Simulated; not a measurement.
Sn2Ir under changes of volume

One of the cells (21.217 Å³/atom); the others are scaled copies at fixed shape and fractional positions:

```xyz
3
Lattice="0.0000 3.1690 3.1690 3.1690 0.0000 3.1690 3.1690 3.1690 0.0000" Properties=species:S:1:pos:R:3 pbc="T T T"
Ir    0.0000    0.0000    0.0000
Sn    4.7535    4.7535    4.7535
Sn    1.5845    1.5845    1.5845
```

| Property | Result |
| --- | --- |
| Program | unnamed code |
| Functional | LDA |
| Potentials or basis | all-electron LAPW, scalar-relativistic |
| Cutoff | 253 eV (chosen from the basis error) |
| Basis error allowed | 0.002 eV/atom |
| k mesh | 7 × 7 × 7 |
| Occupations | fermi-dirac, width 0.05 eV |
| Spin | no spin polarisation |

| volume (Å³/atom) | energy over the lowest point (meV/atom) | pressure (GPa) |
| --- | --- | --- |
| 19.944 | 16.30 | 6.5 |
| 20.368 | 3.84 | 3.1 |
| 20.792 | 0.00 | 0.1 |
| 21.217 | 3.49 | -2.4 |
| 21.641 | 13.21 | -4.6 |
| 22.065 | ? | ? |
| 22.490 | 47.81 | -8.3 |

Problem. What does the run at 22.065 Å³/atom give?

Solution. Energy over the lowest point 28.21 meV/atom; pressure -6.5 GPa.

Worked out: A Birch-Murnaghan fit of order 3 (a polynomial in V^(-2/3)) to the other rows has its minimum at 20.79 Å³/atom with B0 = V·E''(V) = 136 GPa and B' = 6.8. It gives 28.25 meV/atom at 22.065 Å³/atom, against the run's 28.21, and -dE/dV = -6.6 GPa, against -6.5.

Energies are extrapolated to zero smearing.

Time and hardware: 7 timed runs behind this (LDA single point; inputs of 3 atoms) needed 7.2 to 8.2 s of wall time each (median 7.6 s), on 2 threads of Arm Neoverse V2. Launch command: `dft run input.yaml --threads 2 --pin off --max-ram 6144MiB --backend cpu --events-out ev --progress --plain --runs-dir out`. The hosts were shared with other jobs. The program was a development build.
